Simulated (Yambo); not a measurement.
# GaP (P6_3mc) in Yambo: notebook, part 2 of 3

Yambo 5.3.0. Earlier steps stand in the parts before.

### Step 5. Optical spectrum, PBE

optics3.in

```
optics
chi
Chimod= "IP"
% BndsRnXd
 1 | 33 |
%
% LongDrXd
 1 | 1 | 0 |
%
% QpntsRXd
 1 | 1 |
%
% EnRngeXd
 0 | 30 | eV
%
% DmRngeXd
 0.2 | 0.2 | eV
%
ETStpsXd= 150
```

scf.in

```
&CONTROL
  calculation = 'scf'
  prefix = 'pwscf'
  outdir = './tmp'
  pseudo_dir = './pseudo'
/
&SYSTEM
  ibrav = 0
  nat = 4
  ntyp = 2
  ecutwfc = 80
  nbnd = 26
  occupations = 'smearing'
  smearing = 'fd'
  degauss = 0.00367493
  force_symmorphic = .true.
/
&ELECTRONS
  conv_thr = 8d-10
  electron_maxstep = 120
  mixing_beta = 0.5
/
ATOMIC_SPECIES
Ga    69.7230 Ga.upf
P     30.9738 P.upf
CELL_PARAMETERS bohr
   7.2597965397    0.0000000000    0.0000000000
  -3.6298982698    6.2871682298    0.0000000000
   0.0000000000    0.0000000000   11.9675084254
ATOMIC_POSITIONS bohr
Ga    -0.0000000004    4.1914454867    0.0006521095
Ga     3.6298982702    2.0957227430    5.9844063222
P     -0.0000000004    4.1914454867    4.4751960416
P      3.6298982702    2.0957227430   10.4589502542
K_POINTS automatic
12 12 6 0 0 0
```

nscf.in

```
&CONTROL
  calculation = 'nscf'
  prefix = 'pwscf'
  outdir = './tmp'
  pseudo_dir = './pseudo'
/
&SYSTEM
  ibrav = 0
  nat = 4
  ntyp = 2
  ecutwfc = 80
  nbnd = 38
  occupations = 'fixed'
  force_symmorphic = .true.
/
&ELECTRONS
  conv_thr = 1d-08
  diago_full_acc = .true.
  diago_thr_init = 1d-06
/
ATOMIC_SPECIES
Ga    69.7230 Ga.upf
P     30.9738 P.upf
CELL_PARAMETERS bohr
   7.2597965397    0.0000000000    0.0000000000
  -3.6298982698    6.2871682298    0.0000000000
   0.0000000000    0.0000000000   11.9675084254
ATOMIC_POSITIONS bohr
Ga    -0.0000000004    4.1914454867    0.0006521095
Ga     3.6298982702    2.0957227430    5.9844063222
P     -0.0000000004    4.1914454867    4.4751960416
P      3.6298982702    2.0957227430   10.4589502542
K_POINTS automatic
9 9 6 0 0 0
```

Potentials or basis: PseudoDojo 0.4.1 SR PBE standard.

The run is started by

```bash
$ OMP_NUM_THREADS=1 pw.x -in scf.in > scf.out
$ OMP_NUM_THREADS=1 pw.x -in nscf.in > nscf.out
$ cd tmp/pwscf.save; p2y; mv SAVE ../..; cd ../..
$ OMP_NUM_THREADS=1 yambo
$ OMP_NUM_THREADS=1 yambo -F optics3.in -J optics3 -C optics3_out
```

Yambo's report:

```text
[... sections 02.01 to 02.04 as in the set-up run ...]

  [02.05] Energies & Occupations
  ==============================

  [X] === General ===
  [X] Electronic Temperature                        :  0.000000  0.000000 [eV K]
  [X] Bosonic    Temperature                        :  0.000000  0.000000 [eV K]
  [X] Finite Temperature mode                       : no
  [X] El. density                                   :  0.44475E+24 [cm-3]
  [X] Fermi Level                                   :  7.713852 [eV]

  [X] === Gaps and Widths ===
  [X] Conduction Band Min                           :  1.365635 [eV]
  [X] Valence Band Max                              :  0.000000 [eV]
  [X] Filled Bands                                  :  18
  [X] Empty Bands                                   :   19   38
  [X] Direct Gap                                    :  1.365635 [eV]
  [X] Direct Gap localized at k                     :  1
  [X] Indirect Gap                                  :  1.365635 [eV]
  [X] Indirect Gap between kpts                     :  1  1
  [X] Last valence band width                       :  2.873403 [eV]
  [X] 1st conduction band width                     :  1.901832 [eV]

 [03] Transferred momenta grid and indexing
 ==========================================

 IBZ Q-points                                      :   62
 BZ  Q-points                                      :   486

 K/Q-points units:
 rlu = crystal or reduced units; cc = cartesian coordinates; iku = interal k-units

 Q [ 1]         [rlu]:  0.000000  0.000000  0.000000
 Q [ 2]         [rlu]:  0.000000  0.000000  0.166667
 Q [ 3]         [rlu]:  0.000000  0.000000  0.333333
 Q [ 4]         [rlu]:  0.000000  0.000000 -0.500000
 Q [ 5]         [rlu]: -0.99254E-17  0.11111       0.0000
 Q [ 6]         [rlu]: -0.99254E-17  0.11111      0.16667
 Q [ 7]         [rlu]: -0.99254E-17  0.11111      0.33333
 Q [ 8]         [rlu]: -0.99254E-17  0.11111     -0.50000
 Q [ 9]         [rlu]: -0.19851E-16  0.22222       0.0000
 Q [10]         [rlu]: -0.19851E-16  0.22222      0.16667
 Q [11]         [rlu]: -0.19851E-16  0.22222      0.33333
 Q [12]         [rlu]: -0.19851E-16  0.22222     -0.50000
 Q [13]         [rlu]: -0.29776E-16  0.33333       0.0000
 Q [14]         [rlu]: -0.29776E-16  0.33333      0.16667
 Q [15]         [rlu]: -0.29776E-16  0.33333      0.33333
[... 33 lines left out ...]
 Q [49]         [rlu]:  0.99254E-17 -0.11111      0.16667
 Q [50]         [rlu]:  0.99254E-17 -0.11111      0.33333

 Remaining 12 points informations can be written running with -fatlog

 [WARNING] [Xd] User bands 1-33 break level degeneracy

 [04] Dipoles
 ============

  [04.01] Setup: observables and procedures
  =========================================

  [WARNING] [x,Vnl] slows the Dipoles computation. To neglect it rename the ns.kb_pp file
  [WF-Oscillators/G space/Transverse up loader] Normalization (few states)  min/max  :  0.37870E-17   1.0000

  [WR./optics3//ndb.dipoles]------------------------------------------------------
   Brillouin Zone Q/K grids (IBZ/BZ)                :    62   486    62   486
   RL vectors                                       :   7933 [WF]
   Fragmentation                                    : yes
   Electronic Temperature                           :  0.000000 [K]
   Bosonic    Temperature                           :  0.000000 [K]
   DIP band range                                   :    1   33
   DIP band range limits                            :  18  19
   DIP e/h energy range                             : -1.000000 -1.000000 [eV]
   RL vectors in the sum                            :   7933
   [r,Vnl] included                                 : yes
   Bands ordered                                    : yes
   Direct v evaluation                              : no
   Approach used                                    : G-space v
   Dipoles computed                                 : R V P [G-space]
   Wavefunctions                                    : Perdew, Burke & Ernzerhof(X)+Perdew, Burke & Ernzerhof(C)

  [WARNING] [r,Vnl^pseudo] included in position and velocity dipoles.

  [WARNING] In case H contains other non local terms, these are neglected

 [05] Optics
 ===========

 [X-CG] R(p) Tot o/o(of R):    8702  131220     100
```

o-optics3.eel_q1_ip:

```text
# Electron Energy Loss @ Q(1):  0.707106781     0.707106781      0.00000000    [q->0 direction]
#
# [ X ] Hartree size                              :  1
# [GEN] GF Energies                               : Perdew, Burke & Ernzerhof(X)+Perdew, Burke & Ernzerhof(C)
# [GEN] Green`s Function                          : T-ordered
#
# [GEN] Gauge                                     : Length
# [GEN] [r,Vnl] included                          : yes
#
#    E[1] [eV]          Im(eel)            Re(eel)
#
        0.000000           0.003941          -0.092829
        0.201342           0.003959          -0.092623
        0.402685           0.004014          -0.092001
        0.604027           0.004112          -0.090954
        0.805369           0.004261          -0.089458
        1.006711           0.004481          -0.087480
[... 142 lines left out ...]
        29.79866           0.071355          -1.674922
        30.00000           0.062530          -1.644531
#
```

It took 7 min on 1 thread of Arm Neoverse V2, shared host; peak memory 0.29 GiB.

What came out:

- Band gap on the k mesh, mean-field level: 1.37 eV, direct
- Electronic dielectric constant along the field: 10.75

Dielectric function (along the field direction of the input):
```
energy (eV)  real part  imaginary part
       0.40      10.85            0.47
       0.81      11.15            0.53
       1.21      11.73            0.67
       1.81      13.11            1.63
       2.21      14.76            2.07
       2.82      15.19            6.30
       3.22      17.51            7.67
       3.83      11.82           22.43
       4.23       2.78           18.84
       4.83       3.11           15.94
       5.23      -1.02           15.82
       5.84      -5.91           12.71
       6.24      -6.25            9.08
       6.85      -5.57            4.83
       7.25      -4.11            3.79
       7.85      -3.36            3.66
       8.26      -3.12            3.41
       8.86      -3.14            2.27
       9.26      -2.72            1.87
       9.87      -2.14            1.55
      10.27      -1.97            1.32
      10.87      -1.62            1.04
      11.28      -1.50            0.91
      11.88      -1.22            0.65
      12.28      -0.99            0.59
      12.89      -0.78            0.50
      13.29      -0.58            0.47
      13.89      -0.52            0.42
      14.30      -0.45            0.37
      14.90      -0.28            0.31
      15.30      -0.21            0.26
      15.91      -0.04            0.22
      16.31       0.04            0.25
      16.91       0.12            0.26
      17.32       0.15            0.28
      17.92       0.19            0.25
      18.32       0.25            0.26
      18.93       0.26            0.27
      19.33       0.29            0.29
      19.93       0.27            0.25
```

Energy-loss function:
```json
{"energy (eV)": "0.0", "loss": "0.004"}
{"energy (eV)": "1.2", "loss": "0.005"}
{"energy (eV)": "2.6", "loss": "0.020"}
{"energy (eV)": "3.8", "loss": "0.035"}
{"energy (eV)": "5.2", "loss": "0.063"}
{"energy (eV)": "6.4", "loss": "0.072"}
{"energy (eV)": "7.9", "loss": "0.148"}
{"energy (eV)": "9.1", "loss": "0.166"}
{"energy (eV)": "10.5", "loss": "0.250"}
{"energy (eV)": "11.7", "loss": "0.325"}
{"energy (eV)": "13.1", "loss": "0.675"}
{"energy (eV)": "14.3", "loss": "1.101"}
{"energy (eV)": "15.7", "loss": "3.738"}
{"energy (eV)": "16.9", "loss": "3.122"}
{"energy (eV)": "18.3", "loss": "1.975"}
{"energy (eV)": "19.5", "loss": "1.819"}
{"energy (eV)": "20.9", "loss": "1.265"}
{"energy (eV)": "22.1", "loss": "0.773"}
{"energy (eV)": "23.6", "loss": "0.601"}
{"energy (eV)": "24.8", "loss": "0.494"}
{"energy (eV)": "26.2", "loss": "0.481"}
{"energy (eV)": "27.4", "loss": "0.385"}
{"energy (eV)": "28.8", "loss": "0.251"}
{"energy (eV)": "30.0", "loss": "0.063"}
```

Caveat: spectra need much finer meshes, so this one isn't converged; independent-particle spectra lack excitons; an odd mesh through Γ misses points on the zone boundary, where band edges often lie.

### Step 6. Optical spectrum, PBE

optics4.in

```
optics
chi
Chimod= "HARTREE"
% BndsRnXd
 1 | 33 |
%
NGsBlkXd= 1 Ry
% LongDrXd
 1 | 1 | 0 |
%
% QpntsRXd
 1 | 1 |
%
% EnRngeXd
 0 | 20 | eV
%
% DmRngeXd
 0.05 | 0.05 | eV
%
ETStpsXd= 150
```

scf.in is that of step 5.

nscf.in is that of step 5.

Potentials or basis: PseudoDojo 0.4.1 SR PBE standard.

The run is started by

```bash
$ OMP_NUM_THREADS=1 pw.x -in scf.in > scf.out
$ OMP_NUM_THREADS=1 pw.x -in nscf.in > nscf.out
$ cd tmp/pwscf.save; p2y; mv SAVE ../..; cd ../..
$ OMP_NUM_THREADS=1 yambo
$ OMP_NUM_THREADS=1 yambo -F optics4.in -J optics4 -C optics4_out
```

Yambo's report:

```text
[... sections 02.01 to 02.04 as in the set-up run ...]

  [02.05] Energies & Occupations
  ==============================

  [X] === General ===
  [X] Electronic Temperature                        :  0.000000  0.000000 [eV K]
  [X] Bosonic    Temperature                        :  0.000000  0.000000 [eV K]
  [X] Finite Temperature mode                       : no
  [X] El. density                                   :  0.44475E+24 [cm-3]
  [X] Fermi Level                                   :  7.713852 [eV]

  [X] === Gaps and Widths ===
  [X] Conduction Band Min                           :  1.365635 [eV]
  [X] Valence Band Max                              :  0.000000 [eV]
  [X] Filled Bands                                  :  18
  [X] Empty Bands                                   :   19   38
  [X] Direct Gap                                    :  1.365635 [eV]
  [X] Direct Gap localized at k                     :  1
  [X] Indirect Gap                                  :  1.365635 [eV]
  [X] Indirect Gap between kpts                     :  1  1
  [X] Last valence band width                       :  2.873403 [eV]
  [X] 1st conduction band width                     :  1.901832 [eV]

[... 65 lines left out ...]
 ============

  [04.01] Setup: observables and procedures
  =========================================

  [WARNING] [x,Vnl] slows the Dipoles computation. To neglect it rename the ns.kb_pp file
  [WF-Oscillators/G space/Transverse up loader] Normalization (few states)  min/max  :  0.37870E-17   1.0000

  [WR./optics4//ndb.dipoles]------------------------------------------------------
   Brillouin Zone Q/K grids (IBZ/BZ)                :    62   486    62   486
   RL vectors                                       :   7933 [WF]
   Fragmentation                                    : yes
   Electronic Temperature                           :  0.000000 [K]
   Bosonic    Temperature                           :  0.000000 [K]
   DIP band range                                   :    1   33
   DIP band range limits                            :  18  19
   DIP e/h energy range                             : -1.000000 -1.000000 [eV]
   RL vectors in the sum                            :   7933
   [r,Vnl] included                                 : yes
   Bands ordered                                    : yes
   Direct v evaluation                              : no
   Approach used                                    : G-space v
   Dipoles computed                                 : R V P [G-space]
   Wavefunctions                                    : Perdew, Burke & Ernzerhof(X)+Perdew, Burke & Ernzerhof(C)

  [WARNING] [r,Vnl^pseudo] included in position and velocity dipoles.

  [WARNING] In case H contains other non local terms, these are neglected

 [05] Optics
 ===========

 [X-CG] R(p) Tot o/o(of R):    8702  131220     100
```

Run time: 7.1 min. Hardware: 1 thread of Arm Neoverse V2, shared host; peak memory 0.8 GiB.

Results:

| Quantity | Value |
| --- | --- |
| Band gap on the k mesh, mean-field level | 1.37 eV, direct |
| Electronic dielectric constant along the field | 10.21 |
| Electronic dielectric constant along the field, independent particles | 10.78 |

Dielectric function (along the field direction of the input):
```tsv
energy (eV)	real part	imaginary part
0.27	10.25	0.11
0.67	10.48	0.12
1.21	11.19	0.16
1.74	13.44	0.89
2.28	15.20	1.08
2.68	12.79	10.00
3.22	14.67	5.08
3.76	9.87	26.25
4.30	-1.31	21.45
4.70	5.09	11.54
5.23	-1.52	13.69
5.77	-2.46	13.34
6.31	-2.95	10.45
6.85	-5.61	3.41
7.25	-3.45	2.48
7.79	-2.59	3.51
8.32	-2.35	3.98
8.86	-3.09	1.83
9.26	-3.03	1.99
9.80	-1.77	1.43
10.34	-1.76	1.19
10.87	-1.27	1.02
11.28	-1.56	0.90
11.81	-1.20	0.86
12.35	-0.99	0.58
12.89	-0.69	0.55
13.42	-0.30	0.47
13.83	-0.41	0.47
14.36	-0.42	0.38
14.90	-0.15	0.32
15.44	-0.17	0.28
15.84	-0.01	0.18
16.38	0.10	0.24
16.91	0.24	0.28
17.45	0.28	0.36
17.85	0.23	0.33
18.39	0.30	0.36
18.93	0.22	0.36
19.46	0.30	0.40
20.00	0.22	0.30
```

Caveat: spectra need much finer meshes, so this one isn't converged; these spectra lack excitons; an odd mesh through Γ misses points on the zone boundary, where band edges often lie.

(Continued in part 3 of 3.)
